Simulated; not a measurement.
# TaTl3S4: a relaxation

The task: find the equilibrium cell of TaTl3S4.

Program: an electronic-structure code. Level of theory: DFT PBE+D3(BJ), scalar-relativistic, plane waves, PAW. These are calculated values, not measurements.

## Step 1: Starting point

The structure is cubic, space group I-43m (No. 217). The conventional cell has a = 7.670 Å, b = 7.670 Å, c = 7.670 Å, α = 90.00°, β = 90.00°, γ = 90.00°. Around Ta (site symmetry -43m) lie 4 S at 2.39 Å. Around Tl (site symmetry -42m) lie 4 S at 3.14 Å. S (site symmetry 3m) has 1 Ta at 2.39 Å and 3 Tl at 3.14 Å as nearest neighbours.

Coordinates:

```
CELL_PARAMETERS angstrom
-3.83500 3.83500 3.83500
3.83500 -3.83500 3.83500
3.83500 3.83500 -3.83500
ATOMIC_POSITIONS crystal
Ta 0.00000 0.00000 0.00000
Tl 0.00000 0.50000 0.50000
Tl 0.50000 0.00000 0.50000
Tl 0.50000 0.50000 0.00000
S 0.36000 0.36000 0.36000
S 0.64000 0.00000 0.00000
S 0.00000 0.00000 0.64000
S 0.00000 0.64000 0.00000
```

The structure comes from the Crystallography Open Database.

## Step 2: Quick check of gap, pressure and forces

Input file input.yaml:

```yaml
crystal:
  lattice:
    - [-3.835, 3.835, 3.835]
    - [3.835, -3.835, 3.835]
    - [3.835, 3.835, -3.835]
  atoms:
    - { symbol: Ta, position: [0.0, 0.0, 0.0] }
    - { symbol: Tl, position: [0.0, 0.5, 0.5] }
    - { symbol: Tl, position: [0.5, 0.0, 0.5] }
    - { symbol: Tl, position: [0.5, 0.5, 0.0] }
    - { symbol: S, position: [0.36, 0.36, 0.36] }
    - { symbol: S, position: [0.64, 0.0, 0.0] }
    - { symbol: S, position: [0.0, 0.0, 0.64] }
    - { symbol: S, position: [0.0, 0.64, 0.0] }
basis:
  ecutwfc: 420
kpoints:
  mp_grid: { grid: [4, 4, 4] }
hamiltonian:
  xc: pbe
  dispersion: d3bj
scf:
  occupations: { method: gaussian, width: 0.1 }
output:
  forces: true
  stress: true
  eigenvalues: true
```

Launch:

```bash
$ dft run input.yaml --threads 4 --pin off --max-ram 9216MiB --backend cpu --events-out ev --progress --plain --runs-dir out
```

Output, cut to the lines that bear on the results:

```text
[...]
SCF converged after 6 iterations
Free energy (F): -47880.372579 eV
[...]
E sigma→0 (E₀):  -47880.372579 eV
Fermi energy:    6.835764 eV
[...]
--- Forces (eV/Å), atoms counted from 1 ---
  atom   1  Ta     0.00000000    -0.00000000     0.00000000
  atom   2  Tl    -0.00000000     0.00000000    -0.00000000
  atom   3  Tl     0.00000000    -0.00000000     0.00000000
  atom   4  Tl     0.00000000     0.00000000     0.00000000
  atom   5  S     -1.02382729    -1.02382729    -1.02382729
  atom   6  S     -1.02382729     1.02382729     1.02382729
  atom   7  S      1.02382729     1.02382729    -1.02382729
  atom   8  S      1.02382729    -1.02382729     1.02382729
[...]
--- Stress (GPa, compression-positive) ---
       -3.639674       0.000000      -0.000000
        0.000000      -3.639674      -0.000000
       -0.000000      -0.000000      -3.639674
  P = ⅓ Tr σ = -3.6397 GPa (-36.397 kbar)
--- Band table (eV; the first three rows and the last of 8) ---
[...]
```

Run time: 2.4 s. Hardware: 4 threads of an x86-64 CPU, shared host; peak memory 0.69 GiB.

Read-out: pressure -3.6 GPa, largest force 1.77 eV/Å, gap on this mesh 2.26 eV. Stress or forces are large, so a loose relaxation on a coarse mesh comes first.

## Step 3: A loose first relaxation

input.yaml: that of step 2 with these lines changed.

```diff
@@ -27 +27,6 @@
   eigenvalues: true
+relax:
+  adjacent_minimum: "off"
+  f_tol: 0.05
+  max_steps: 80
+  cell: { stress_tol: 0.5 }
```

Launch:

```bash
$ dft run input.yaml --threads 4 --pin off --max-ram 9216MiB --backend cpu --events-out ev --progress --plain --runs-dir out
```

Output:

```text
Warning: RAYON_NUM_THREADS=4 ignored (pool sized by the plan → 4); use --threads N
Engine: dft, x86_64-unknown-linux-gnu
Pseudopotentials: kind: paw
Pseudopotential: Ta, paw, valence charge 13, recommended cutoff 420 eV (normal), Ta.paw
Pseudopotential: Tl, paw, valence charge 13, recommended cutoff 420 eV (normal), Tl.paw
Pseudopotential: S, paw, valence charge 6, recommended cutoff 420 eV (normal), S.paw
Functional definition: PBE
  parameter kappa = 0.804
  parameter beta = 0.06672455060314922
  exchange = pbe_x(kappa = kappa, mu = beta*pi^2/3)
  correlation = pbe_c(beta = beta)
Crystal: 8 atoms, lattice volume = 225.609 Å³
Basis set: ecut = 420 eV, 4417 PW (Γ), exchange–correlation on 90×90×90 points (8 copies of the dense FFT grid, shifted against one another)
Bands: 46, of which v1, the nominal top of the filled ones, is band 38 counted from 1 (37 counted from 0)
Symmetry: 24 space group operations
Space group: I-43m (ITA 217), of the structure as read, at distance tolerance 6.1e-5 Å
k-points: 8 of 64 (time reversal used)
Non-local potential: Ta, projectors of the file, l = 0: 3, l = 1: 2, l = 2: 2, l = 3: 1
Non-local potential: Tl, projectors of the file, l = 0: 2, l = 1: 2, l = 2: 2, l = 3: 1
Non-local potential: S, projectors of the file, l = 0: 2, l = 1: 2, l = 2: 2
PAW form: soft (Blöchl's): semilocal exchange-correlation on the pseudo side does not see the compensation charge
PAW one-centre angular grid: Ta, 590 points (default); XC on 64 Gauss nodes
PAW one-centre angular grid: Tl, 590 points (default); XC on 64 Gauss nodes
PAW one-centre angular grid: S, 110 points (default); XC on 64 Gauss nodes
Initial density: superposition of atomic densities (neutral atoms: chi_scale 0, normalization atom), corrected by the library's trained network
Initial wavefunctions: pseudopotential atomic-orbital guess
Functional: x = pbe(κ = 0.804, μ = 0.2195149727645171), c = pbe(β = 0.06672455060314922)
SCF iter   1: F=—  HF=-47880.373282 eV  |F-HF|=—  |Δ(HF+E_count)|=         —  Δρ=1.29e-3  dr2=6.81e-3  ethr=1.77e-3  ⟨swp⟩=6.0  Hψ=1464  notcnv=0
preconditioner: auto → Resta (q_TF=auto, 2.276 Å⁻¹)  ε∞=5.3  [insulator: Δε(μ)=2.244 eV  Ē_g=9.856 eV  σ=0.100 eV  W_gap=1.00  n_scr=42 (ndim 8)  ℏωp=20.4 eV  f_vac=0.000  D(μ)=0.00/eV (n_scr^D=0)  ε∞_Penn≈5.3]
SCF iter   2: F=—  HF=-47880.372804 eV  |F-HF|=—  |Δ(HF+E_count)|=   4.78e-4  Δρ=7.14e-4  dr2=2.00e-3  ethr=8.96e-6  ⟨swp⟩=2.1  Hψ=715  notcnv=0  defer=1
SCF iter   3: F=—  HF=-47880.372801 eV  |F-HF|=—  |Δ(HF+E_count)|=   3.66e-6  Δρ=1.17e-4  dr2=7.97e-5  ethr=2.63e-6  ⟨swp⟩=2.0  Hψ=473  notcnv=0  defer=1
SCF iter   4: F=—  HF=-47880.372576 eV  |F-HF|=—  |Δ(HF+E_count)|=   2.25e-4  Δρ=4.96e-5  dr2=1.07e-5  ethr=1.05e-7  ⟨swp⟩=2.0  Hψ=462  notcnv=0  defer=1
SCF iter   5: F=—  HF=-47880.372579 eV  |F-HF|=—  |Δ(HF+E_count)|=   2.53e-6  Δρ=9.25e-6  dr2=1.90e-7  ethr=1.40e-8  ⟨swp⟩=2.1  Hψ=581  notcnv=0  defer=1
SCF iter   6: F=-47880.372579 eV  HF=-47880.372579 eV  |F-HF|=2.66e-9  |Δ(HF+E_count)|=   1.78e-7  Δρ=2.26e-6  dr2=1.48e-8  ethr=1.32e-10  ⟨swp⟩=8.1  Hψ=1568  notcnv=0
SCF 1 converged in 6 iterations: F = -47880.372579 eV  dr2 = 1.48e-8
relax step   1: F+E_penalty+E_count = -47880.37257898 eV  Δ(F+E_penalty+E_count) = +0.000e0 eV  max|allowed force component| = 1.024e0 eV/Å  Δτ_max = 0.0000 Å  P = -3.640 GPa  Ω = 225.609 Å³  (6 SCF iters, dr2 threshold 1.00e-7 eV, accepted)
Crystal: 8 atoms, lattice volume = 224.082 Å³
Basis set: ecut = 420 eV, 4321 PW (Γ), exchange–correlation on 90×90×90 points (8 copies of the dense FFT grid, shifted against one another)
Initial density: handed on by an earlier stage of this run
Initial wavefunctions: those handed on with the density
iter 1 solved again at ethr=1.59e-3 eV; its pass at ethr=3.10e-3 eV (dr2=1.21e0 eV) is discarded
SCF iter   1: F=—  HF=-47880.846066 eV  |F-HF|=—  |Δ(HF+E_count)|=         —  Δρ=1.38e-2  dr2=1.52e0  ethr=1.59e-3  ⟨swp⟩=1.0  Hψ=1702  notcnv=0
preconditioner: auto → Resta (q_TF=auto, 2.278 Å⁻¹)  ε∞=5.1  [insulator: Δε(μ)=2.686 eV  Ē_g=10.146 eV  σ=0.100 eV  W_gap=1.00  n_scr=42 (ndim 8)  ℏωp=20.5 eV  f_vac=0.000  D(μ)=0.00/eV (n_scr^D=0)  ε∞_Penn≈5.1]
SCF iter   2: F=—  HF=-47880.641455 eV  |F-HF|=—  |Δ(HF+E_count)|=   2.05e-1  Δρ=6.46e-3  dr2=3.11e-1  ethr=1.59e-3  ⟨swp⟩=2.9  Hψ=442  notcnv=0
SCF iter   3: F=—  HF=-47880.581860 eV  |F-HF|=—  |Δ(HF+E_count)|=   5.96e-2  Δρ=1.03e-3  dr2=4.63e-3  ethr=4.09e-4  ⟨swp⟩=3.0  Hψ=538  notcnv=0
SCF iter   4: F=—  HF=-47880.581201 eV  |F-HF|=—  |Δ(HF+E_count)|=   6.60e-4  Δρ=1.82e-4  dr2=8.87e-5  ethr=6.09e-6  ⟨swp⟩=2.0  Hψ=527  notcnv=0
SCF iter   5: F=—  HF=-47880.580949 eV  |F-HF|=—  |Δ(HF+E_count)|=   2.52e-4  Δρ=4.54e-5  dr2=7.79e-6  ethr=1.17e-7  ⟨swp⟩=2.0  Hψ=616  notcnv=0
SCF iter   6: F=-47880.580952 eV  HF=-47880.580952 eV  |F-HF|=9.69e-8  |Δ(HF+E_count)|=   2.69e-6  Δρ=8.62e-6  dr2=2.57e-7  ethr=1.05e-9  ⟨swp⟩=9.1  Hψ=1690  notcnv=0
SCF 2 converged in 6 iterations: F = -47880.580952 eV  dr2 = 2.57e-7
relax step   2: F+E_penalty+E_count = -47880.58095188 eV  Δ(F+E_penalty+E_count) = -2.084e-1 eV  max|allowed force component| = 9.003e-1 eV/Å  Δτ_max = 0.1682 Å  P = +3.073 GPa  Ω = 224.082 Å³  energy of the carried Pulay correction = +2.215e-4 eV  (6 SCF iters, dr2 threshold 8.00e-7 eV, accepted)
Crystal: 8 atoms, lattice volume = 224.270 Å³
iter 1 solved again at ethr=5.37e-4 eV; its pass at ethr=3.10e-3 eV (dr2=4.08e-1 eV) is discarded
SCF iter   1: F=—  HF=-47880.836627 eV  |F-HF|=—  |Δ(HF+E_count)|=         —  Δρ=6.88e-3  dr2=3.79e-1  ethr=5.37e-4  ⟨swp⟩=1.0  Hψ=1484  notcnv=0
preconditioner: auto → Resta (q_TF=auto, 2.278 Å⁻¹)  ε∞=5.0  [insulator: Δε(μ)=2.432 eV  Ē_g=10.228 eV  σ=0.100 eV  W_gap=1.00  n_scr=42 (ndim 8)  ℏωp=20.4 eV  f_vac=0.000  D(μ)=0.00/eV (n_scr^D=0)  ε∞_Penn≈5.0]
SCF iter   2: F=—  HF=-47880.783728 eV  |F-HF|=—  |Δ(HF+E_count)|=   5.29e-2  Δρ=3.24e-3  dr2=7.73e-2  ethr=4.99e-4  ⟨swp⟩=2.1  Hψ=392  notcnv=0
SCF iter   3: F=—  HF=-47880.770437 eV  |F-HF|=—  |Δ(HF+E_count)|=   1.33e-2  Δρ=3.52e-4  dr2=2.67e-4  ethr=1.02e-4  ⟨swp⟩=2.1  Hψ=487  notcnv=0
SCF iter   4: F=—  HF=-47880.770347 eV  |F-HF|=—  |Δ(HF+E_count)|=   9.02e-5  Δρ=8.15e-5  dr2=3.83e-5  ethr=3.52e-7  ⟨swp⟩=3.0  Hψ=696  notcnv=0
SCF iter   5: F=—  HF=-47880.770346 eV  |F-HF|=—  |Δ(HF+E_count)|=   7.49e-7  Δρ=1.92e-5  dr2=2.20e-6  ethr=5.03e-8  ⟨swp⟩=2.0  Hψ=468  notcnv=0
SCF iter   6: F=-47880.770346 eV  HF=-47880.770346 eV  |F-HF|=5.17e-10  |Δ(HF+E_count)|=   5.84e-8  Δρ=3.57e-6  dr2=5.54e-8  ethr=1.05e-9  ⟨swp⟩=6.5  Hψ=1540  notcnv=0
SCF 3 converged in 6 iterations: F = -47880.770346 eV  dr2 = 5.54e-8
relax step   3: F+E_penalty+E_count = -47880.77034623 eV  Δ(F+E_penalty+E_count) = -1.894e-1 eV  max|allowed force component| = 1.666e-1 eV/Å  Δτ_max = 0.0802 Å  P = -0.491 GPa  Ω = 224.270 Å³  energy of the carried Pulay correction = +1.941e-4 eV  (6 SCF iters, dr2 threshold 8.00e-7 eV, accepted)
Crystal: 8 atoms, lattice volume = 224.682 Å³
iter 1 solved again at ethr=1.07e-5 eV; its pass at ethr=3.10e-3 eV (dr2=8.15e-3 eV) is discarded
SCF iter   1: F=—  HF=-47880.780244 eV  |F-HF|=—  |Δ(HF+E_count)|=         —  Δρ=1.04e-3  dr2=8.49e-3  ethr=1.07e-5  ⟨swp⟩=2.0  Hψ=1317  notcnv=0
preconditioner: auto → Resta (q_TF=auto, 2.277 Å⁻¹)  ε∞=5.1  [insulator: Δε(μ)=2.514 eV  Ē_g=10.136 eV  σ=0.100 eV  W_gap=1.00  n_scr=42 (ndim 8)  ℏωp=20.4 eV  f_vac=0.000  D(μ)=0.00/eV (n_scr^D=0)  ε∞_Penn≈5.1]
SCF iter   2: F=—  HF=-47880.779138 eV  |F-HF|=—  |Δ(HF+E_count)|=   1.11e-3  Δρ=5.08e-4  dr2=1.88e-3  ethr=1.07e-5  ⟨swp⟩=1.1  Hψ=369  notcnv=0
SCF iter   3: F=—  HF=-47880.778809 eV  |F-HF|=—  |Δ(HF+E_count)|=   3.29e-4  Δρ=5.41e-5  dr2=7.03e-6  ethr=2.48e-6  ⟨swp⟩=2.0  Hψ=433  notcnv=0
SCF iter   4: F=—  HF=-47880.778674 eV  |F-HF|=—  |Δ(HF+E_count)|=   1.35e-4  Δρ=1.17e-5  dr2=3.61e-7  ethr=1.05e-9  ⟨swp⟩=5.0  Hψ=1940  notcnv=0
iter 5 did not close the SCF: its close was put off for the readings that it lacked (scf_convergence_deferred on its scf_iter line)
SCF iter   5: F=-47880.778674 eV  HF=-47880.778674 eV  |F-HF|=5.47e-9  |Δ(HF+E_count)|=   8.34e-8  Δρ=2.80e-6  dr2=2.79e-8  ethr=4.75e-10  ⟨swp⟩=3.0  Hψ=644  notcnv=0
SCF iter   6: F=-47880.778674 eV  HF=-47880.778674 eV  |F-HF|=1.43e-9  |Δ(HF+E_count)|=   1.07e-8  Δρ=8.04e-7  dr2=2.28e-9  ethr=3.68e-11  ⟨swp⟩=1.6  Hψ=1051  notcnv=0
SCF 4 converged in 6 iterations: F = -47880.778674 eV  dr2 = 2.28e-9
relax step   4: F+E_penalty+E_count = -47880.77867367 eV  Δ(F+E_penalty+E_count) = -8.327e-3 eV  max|allowed force component| = 2.164e-2 eV/Å  Δτ_max = 0.0138 Å  P = -0.038 GPa  Ω = 224.682 Å³  energy of the carried Pulay correction = +1.343e-4 eV  (6 SCF iters, dr2 threshold 8.00e-7 eV, accepted)
Initial wavefunctions: pseudopotential atomic-orbital guess (no wavefunctions were taken with the density)
iter 1 solved again at ethr=1.05e-7 eV; its pass at ethr=3.10e-3 eV (dr2=8.01e-5 eV) is discarded
SCF iter   1: F=—  HF=-47880.778674 eV  |F-HF|=—  |Δ(HF+E_count)|=         —  Δρ=4.99e-6  dr2=1.33e-8  ethr=1.05e-7  ⟨swp⟩=3.2  Hψ=2415  notcnv=0
eigensolver tolerance schedule: the retry pair's looser diagonalisation over-reported the residual by 6020.06 of it (diagonalisation noise at 0.26 of the residual, at the tolerance the schedule requests for it); recorded, not acted on — ethr = c·dr2/N_el stays at c = 1.0e-1
preconditioner: auto → Resta (q_TF=auto, 2.277 Å⁻¹)  ε∞=5.0  [insulator: Δε(μ)=2.505 eV  Ē_g=10.152 eV  σ=0.100 eV  W_gap=1.00  n_scr=42 (ndim 8)  ℏωp=20.4 eV  f_vac=0.000  D(μ)=0.00/eV (n_scr^D=0)  ε∞_Penn≈5.0]
SCF iter   2: F=—  HF=-47880.778547 eV  |F-HF|=—  |Δ(HF+E_count)|=   1.27e-4  Δρ=2.51e-6  dr2=2.93e-9  ethr=1.05e-11  ⟨swp⟩=4.2  Hψ=1744  notcnv=0
iter 3 did not close the SCF: its close was put off for the readings that it lacked (scf_convergence_deferred on its scf_iter line)
SCF iter   3: F=-47880.778547 eV  HF=-47880.778547 eV  |F-HF|=3.86e-10  |Δ(HF+E_count)|=   5.09e-9  Δρ=5.57e-7  dr2=3.98e-10  ethr=3.85e-12  ⟨swp⟩=2.0  Hψ=605  notcnv=0
iter 4 did not close the SCF: its close was put off for the readings that it lacked (scf_convergence_deferred on its scf_iter line)
SCF iter   4: F=-47880.778547 eV  HF=-47880.778547 eV  |F-HF|=5.09e-11  |Δ(HF+E_count)|=  4.22e-10  Δρ=1.04e-7  dr2=4.89e-11  ethr=1.00e-12  ⟨swp⟩=2.0  Hψ=474  notcnv=0
iter 5 did not close the SCF: its close was put off for the readings that it lacked (scf_convergence_deferred on its scf_iter line)
SCF iter   5: F=-47880.778547 eV  HF=-47880.778547 eV  |F-HF|=1.46e-11  |Δ(HF+E_count)|=  7.28e-11  Δρ=4.04e-8  dr2=5.33e-12  ethr=1.00e-12  ⟨swp⟩=1.0  Hψ=368  notcnv=0
iter 6 did not close the SCF: its close was put off for the readings that it lacked (scf_convergence_deferred on its scf_iter line)
SCF iter   6: F=-47880.778547 eV  HF=-47880.778547 eV  |F-HF|=0.00e0  |Δ(HF+E_count)|=  7.28e-12  Δρ=4.56e-9  dr2=3.76e-14  ethr=1.00e-12  ⟨swp⟩=1.0  Hψ=368  notcnv=0
SCF iter   7: F=-47880.778547 eV  HF=-47880.778547 eV  |F-HF|=2.18e-11  |Δ(HF+E_count)|=  1.46e-11  Δρ=1.40e-9  dr2=3.54e-15  ethr=1.00e-12  ⟨swp⟩=1.0  Hψ=768  notcnv=0
SCF 5 converged in 7 iterations: F = -47880.778547 eV  dr2 = 3.54e-15
relax step   5: F+E_penalty+E_count = -47880.77854677 eV  Δ(F+E_penalty+E_count) = +1.269e-4 eV  max|allowed force component| = 2.164e-2 eV/Å  Δτ_max = 0.0000 Å  P = -0.038 GPa  Ω = 224.682 Å³  stress off target by 3.78e-2 GPa  SCF on the basis re-selected at this cell (its energy is not comparable with the rows above)  (7 SCF iters)
basis re-selected at this cell: Δ(F+E_penalty+E_count) = +1.269e-4 eV, ΔP = +0.000 GPa vs the last step (what re-selecting the basis moved, of the pressure what is left beyond the Pulay correction that the steps carried, after the strain that the cell walked since its last selection, with what the two solves' SCF thresholds leave and, on support functions, any second-order correction that the steps lacked; it is no measure of the basis error at this ecutwfc). This SCF's stress stands 3.78e-2 GPa from its target on what of the cell is left free (relax.cell.stress_tol is 5.00e-1 GPa) and its largest allowed force component is 2.16e-2 eV/Å (relax.f_tol is 5.00e-2 eV/Å): within both
dispersion: the relaxed geometry stands within reach of a switch of an atom's C6, across which e_disp changes (each atom's share, over what another start of this relaxation can change, counted as every distance, since the cell relaxes too: site 1 (Tl), some 0.03 eV, crossed with farther neighbours; site 2 (Tl), some 0.03 eV, crossed with farther neighbours; site 3 (Tl), some 0.03 eV, crossed with farther neighbours; some 0.10 eV in sum): a start on the other side of the switch can end at another minimum, lower or higher, and the walk did not compare the two: the deck asks for no search across the switch (relax.adjacent_minimum is not search) (hamiltonian.dispersion, Limitations)
SCF converged after 7 iterations
Free energy (F): -47880.778547 eV
Harris-Foulkes:  -47880.778547 eV  (|F-HF|=2.18e-11)
Internal energy: -47880.778547 eV  (E = F + TS)
E sigma→0 (E₀):  -47880.778547 eV
Fermi energy:    6.835152 eV
--- Per-component energies (eV) ---
  E_band       = -357.037167
  E_kinetic    = 1784.830677
  E_local      = -4828.114820  (includes V_loc(G=0)·N_el)
  E_nonlocal   = 1083.373798
  E_hartree    = 1761.541071
  E_xc         = -1298.709150
  E_vxc        = -978.192222  (∫ρ·V_xc dr)
  E_paw        = -41284.767101  (= ΣΔE_a)
  E_vpaw       = -942.016997  (= ΣTr[D̂ρ^β])
  E_aug_tail   = 0.000254  (compensation charges beyond the density's cutoff)
  E_ewald      = -5096.608809
  E_disp       = -2.324467  (pairwise vdW)
  E_smearing   = -0.000000  (= −TS)
  E_closure    = 0.000000  (closes the sum)
  Σ components = -47880.778547   (vs F -47880.778547, Δ=0.00e0)
--- Forces (eV/Å), atoms counted from 1 ---
  atom   1  Ta     0.00000000     0.00000000     0.00000000
  atom   2  Tl    -0.00000000     0.00000000    -0.00000000
  atom   3  Tl     0.00000000     0.00000000     0.00000000
  atom   4  Tl    -0.00000000     0.00000000    -0.00000000
  atom   5  S     -0.02164077    -0.02164077    -0.02164077
  atom   6  S     -0.02164077     0.02164077     0.02164077
  atom   7  S      0.02164077     0.02164077    -0.02164077
  atom   8  S      0.02164077    -0.02164077     0.02164077
  max |Σ_I F_I| component: 6.59e-17 eV/Å
--- Stress (GPa, compression-positive) ---
       -0.037797       0.000000      -0.000000
       -0.000000      -0.037797      -0.000000
       -0.000000      -0.000000      -0.037797
  P = ⅓ Tr σ = -0.0378 GPa (-0.378 kbar)
--- Band table (eV; the first three rows and the last of 8) ---
  k-point 0: bands = ["-61.5585", "-28.1395", "-28.1395", "-28.1395", "-6.2072", "-5.4384", "-5.4384", "-5.4384", "-4.3649", "-4.3649", "-4.1947", "-4.1947", "-4.1947", "-4.1885", "-4.1743", "-4.1743", "-4.1743", "-4.1320", "-4.1320", "-4.0899", "-4.0274", "-4.0274", "-4.0274", "1.1326", "1.4474", "1.4474", "3.4032", "3.4032", "3.4032", "3.4093", "3.7820", "3.7820", "3.7820", "3.7885", "3.7885", "3.7885", "4.9056", "4.9056", "8.9851", "8.9851", "8.9851", "9.0501", "9.0501", "9.7547", "9.7547", "9.7547"]
  k-point 1: bands = ["-61.5585", "-28.1396", "-28.1396", "-28.1396", "-6.0971", "-5.4758", "-5.4414", "-5.4362", "-4.3545", "-4.3276", "-4.2336", "-4.2181", "-4.2084", "-4.1814", "-4.1787", "-4.1770", "-4.1702", "-4.1527", "-4.1455", "-4.1195", "-4.0412", "-4.0378", "-4.0010", "0.8327", "1.0794", "1.4181", "2.9050", "3.0753", "3.4261", "3.5165", "3.7170", "3.9385", "4.0938", "4.2337", "4.2669", "4.5813", "5.0971", "5.1407", "8.5845", "8.5918", "8.7210", "9.2528", "9.5132", "9.5304", "9.7696", "9.9273"]
  k-point 2: bands = ["-61.5585", "-28.1396", "-28.1396", "-28.1396", "-5.9475", "-5.5520", "-5.4451", "-5.4344", "-4.3438", "-4.2646", "-4.2533", "-4.2358", "-4.2143", "-4.2137", "-4.1960", "-4.1906", "-4.1887", "-4.1655", "-4.1387", "-4.1339", "-4.0606", "-4.0477", "-3.9872", "0.5949", "0.8231", "1.3910", "2.6028", "2.9400", "3.5296", "3.6385", "3.6610", "3.8036", "4.2171", "4.7018", "4.9350", "5.1226", "5.1398", "5.5813", "8.1356", "8.3045", "8.5573", "9.4355", "9.6332", "9.7580", "9.9544", "10.0663"]
  k-point 7: bands = ["-61.5585", "-28.1396", "-28.1396", "-28.1396", "-5.8548", "-5.4584", "-5.4584", "-5.4584", "-4.3945", "-4.2742", "-4.2742", "-4.2721", "-4.2721", "-4.2721", "-4.1872", "-4.1872", "-4.1872", "-4.1149", "-4.1149", "-4.0777", "-4.0777", "-4.0777", "-3.9781", "0.0676", "0.0676", "2.3410", "2.9300", "2.9300", "2.9300", "3.3506", "4.3435", "4.3435", "4.3435", "5.2527", "5.2527", "5.3432", "5.3432", "5.3432", "8.0863", "8.0863", "8.0863", "9.0793", "9.0793", "9.7362", "9.7362", "9.7362"]
--- Relaxed structure (4 steps of the walk, 4 accepted, 1 SCFs on fresh bases) ---
  F+E_penalty+E_count = -47880.77854677 eV   max|allowed force component| = 2.164e-2 eV/Å   (the final SCF, on the basis selected at the relaxed cell)
  cell:  # Å, volume = 224.6823 Å³
    - [-3.8297427605839816, 3.8297427605839816, 3.8297427605839816]
    - [3.8297427605839816, -3.8297427605839816, 3.8297427605839816]
    - [3.8297427605839816, 3.8297427605839816, -3.8297427605839816]
  atoms:
    - { symbol: Ta, position: [4.523398894333264e-19, 7.91594806508321e-19, 6.219673479708235e-19] }
    - { symbol: Tl, position: [4.523398894333266e-19, 0.49999999999999994, 0.49999999999999994] }
    - { symbol: Tl, position: [0.49999999999999994, 7.915948065083216e-19, 0.49999999999999994] }
    - { symbol: Tl, position: [0.49999999999999994, 0.49999999999999994, 6.219673479708243e-19] }
    - { symbol: S, position: [0.3446708902526472, 0.3446708902526472, 0.3446708902526472] }
    - { symbol: S, position: [0.6553291097473528, 0.0, 0.0] }
    - { symbol: S, position: [0.0, 0.0, 0.6553291097473528] }
    - { symbol: S, position: [0.0, 0.6553291097473528, 0.0] }
```

Run time: 14 s. Hardware: 4 threads of an x86-64 CPU, shared host; peak memory 0.71 GiB.

Relaxation path:

| step | E - E(step 1) (eV/cell) | largest force component (eV/Å) | pressure (GPa) | volume (Å³) |
| --- | --- | --- | --- | --- |
| 1 | 0.0000 | 1.0238 | -3.64 | 225.61 |
| 2 | -0.2084 | 0.9003 | 3.07 | 224.08 |
| 3 | -0.3978 | 0.1666 | -0.49 | 224.27 |
| 4 | -0.4061 | 0.0216 | -0.04 | 224.68 |
| 5 | -0.4060 | 0.0216 | -0.04 | 224.68 |

Step 1 is the start. Step 5 repeats the geometry before it on a plane-wave basis chosen anew for that cell, so its energy need not be comparable with the rows above.

Lengths and angles in the start's conventional setting:

|  | before | after | change |
| --- | --- | --- | --- |
| a (Å) | 7.670 | 7.659 | -0.1 % |
| b (Å) | 7.670 | 7.659 | -0.1 % |
| c (Å) | 7.670 | 7.659 | -0.1 % |
| volume (Å³/atom) | 28.20 | 28.09 | -0.4 % |
| shortest distance (Å) | 2.391 | 2.286 | -4.4 % |
| space group (0.01 Å) | I-43m | I-43m | same |

Forces and stress were held to the start's 24 operations: a distortion of lower symmetry was not tested.

[end of part 1 of 2]
